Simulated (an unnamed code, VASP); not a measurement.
## One calculation of CuO, two programs

INCAR

```
SYSTEM = CuO
PREC = Accurate
ENCUT = 520
EDIFF = 1E-7
ISMEAR = -1
SIGMA = 0.05
LREAL = .False.
LASPH = .True.
NELM = 60
ALGO = Normal
ISIF = 2
LWAVE = .False.
LCHARG = .False.
GGA = PE
NBANDS = 25
```

The input KPOINTS:

```
Automatic mesh
0
Gamma
  9 9 5
  0 0 0
```

File POSCAR:

```
CuO
1.0
    2.8795009639      0.0000000000      0.0000000000
    0.0390727580      2.8792794796      0.0000000000
    0.0174953863      0.0172449008      5.1763391994
Cu O
2 2
Direct
   -0.0130100000      0.5065550000     -0.0001290000
    0.4863870000      0.0009910000      0.5025370000
    0.9959260000     -0.0093790000      0.7470280000
    0.0000390000      0.9917150000      0.2500130000
```

input.yaml

```yaml
crystal:
  lattice:
    - [2.8795009639, 0.0, 0.0]
    - [0.039072758, 2.8792794796, 0.0]
    - [0.0174953863, 0.0172449008, 5.1763391994]
  atoms:
    - { symbol: Cu, position: [-0.01301, 0.506555, -0.000129] }
    - { symbol: Cu, position: [0.486387, 0.000991, 0.502537] }
    - { symbol: O, position: [0.995926, -0.009379, 0.747028] }
    - { symbol: O, position: [3.9e-05, 0.991715, 0.250013] }
hamiltonian:
  xc: pbe
  pseudopotentials: { kind: paw }
kpoints:
  mp_grid: { grid: [9, 9, 5] }
scf:
  occupations: { method: fermi_dirac, width: 0.05 }
output:
  forces: true
  stress: true
  eigenvalues: true
```

Change from the starting cell: atoms moved at random, drawn with an rms of 0.05 Å.

Alike in both runs: task single point; functional PBE; k mesh 9 × 9 × 5; occupations fermi-dirac, width 0.05 eV; no spin polarisation.

|  | VASP | unnamed code |
| --- | --- | --- |
| version | VASP 6.6.1 | unnamed code |
| potentials or method | VASP PAW PBE potentials, release 64 (Cu, O) | unnamed-code PAW |
| plane-wave cutoff (eV) | 520 | 420 |
| valence electrons in the cell | 34 | 50 |

The unnamed code gave:

| Quantity | Value |
| --- | --- |
| gap on the k mesh at the Fermi level (eV) | none |
| pressure (GPa) | 6.1 |
| largest component of the traceless stress (GPa) | 1.01 |
| rms of the force components (eV/Å) | 0.348 |

**Question.** What did VASP give for the same quantities?

**Answer.** gap on the k mesh at the Fermi level (eV): none; pressure (GPa): 6.9; largest component of the traceless stress (GPa): 0.67; rms of the force components (eV/Å): 0.359.

Atom by atom the forces differ by 0.011 eV/Å (rms over components). A gap of «none» marks a metal or a gap that the smearing closes. The functional is the same, so the differences come from potentials, cutoffs and numerics. The two sets of potentials don't hold the same shells in valence.

Caveats: the run has no spin polarisation; semilocal functionals often make such compounds metallic where correlation or magnetic order opens a gap, which also shifts bond lengths; the pressure holds a Pulay correction of +0.7 GPa for the finite cutoff (unnamed code).

Run times:

|  | VASP | unnamed code |
| --- | --- | --- |
| wall time | not given | 12 s |
| run on | 1 core | 2 threads |
| processor | Intel Xeon Platinum 8488C (Sapphire Rapids) | AMD EPYC 7R43 (Zen 3) |
| launch command | `mpirun -np 1 vasp_std > vasp.out` | `dft run input.yaml --threads 2 --pin off --max-ram 5120MiB --backend cpu --events-out ev --progress --plain --runs-dir out` |

Each time is that of a single run on a host shared with other jobs, which can slow it. A time includes anything else that the run computed. The unnamed code was a development build.
